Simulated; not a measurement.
Computed with an electronic-structure code, DFT LDA, scalar-relativistic, plane waves, PAW. Cutoff 420 eV, Γ-centred k meshes of 216 to 4096 points, fixed occupations in insulators, in metals Fermi–Dirac smearing of 0.15 eV (Gaussian, 0.2 eV, where magnetic), no spin polarisation. Some cells are trial structures made by swapping elements. Values of metals depend on mesh and smearing. Spin–orbit coupling is left out. Each crystal stands at its own equilibrium volume, in the symmetry named.

Order these crystals by the Debye temperature from the elastic constants, lowest first.
A. HfS (P-6m2, 2 atoms in the cell, 16.3 Å³/atom, Hf next to 6 S)
B. KH (Pm-3m, 2 atoms in the cell, 17.0 Å³/atom, K next to 8 H)
C. Sn4Pd (Ccce, 10 atoms in the cell, 22.9 Å³/atom, Pd next to 8 Sn)
D. Bi (Im-3m, 1 atom in the cell, 29.4 Å³/atom, Bi next to 8 Bi)

Results:

D (125 K), C (211 K), B (367 K), A (413 K).

Cost: 4 runs of about 49 core-minutes in all, on AMD EPYC 9R45 (Zen 5), Arm Neoverse N1, Intel Xeon 6975P-C (Granite Rapids) and other processors (shared hosts).